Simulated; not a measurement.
The system is LaAg.

```
CELL_PARAMETERS angstrom
3.76000 0.00000 0.00000
0.00000 3.76000 0.00000
0.00000 0.00000 3.76000
ATOMIC_POSITIONS crystal
La 0.50000 0.50000 0.50000
Ag 0.00000 0.00000 0.00000
```

Base run:

| Property | Result |
| --- | --- |
| Program | unnamed code |
| Functional | PBEsol |
| Potentials or basis | all-electron LAPW, scalar-relativistic |
| Cutoff | 168 eV |
| Density cutoff | 672 eV |
| Basis error allowed | 0.001 eV/atom |
| k mesh | 7 × 7 × 7 |
| Occupations | fermi-dirac, width 0.05 eV |
| Spin | no spin polarisation |

Its results: pressure -0.4 GPa.

**Question.** The run is repeated on the same cell with these changes: functional from PBEsol to r2SCAN. What comes out?

**Answer.** Pressure 2.6 GPa.

Not every run made on this cell is shown here.

Time and hardware: of two timed runs behind this (inputs of 2 atoms), the shorter took 6.4 s of wall time and the longer 6.8 s, on 2 threads of AMD EPYC 7R43 (Zen 3) or Arm Neoverse V2. The hosts were shared, and the program was a development build.
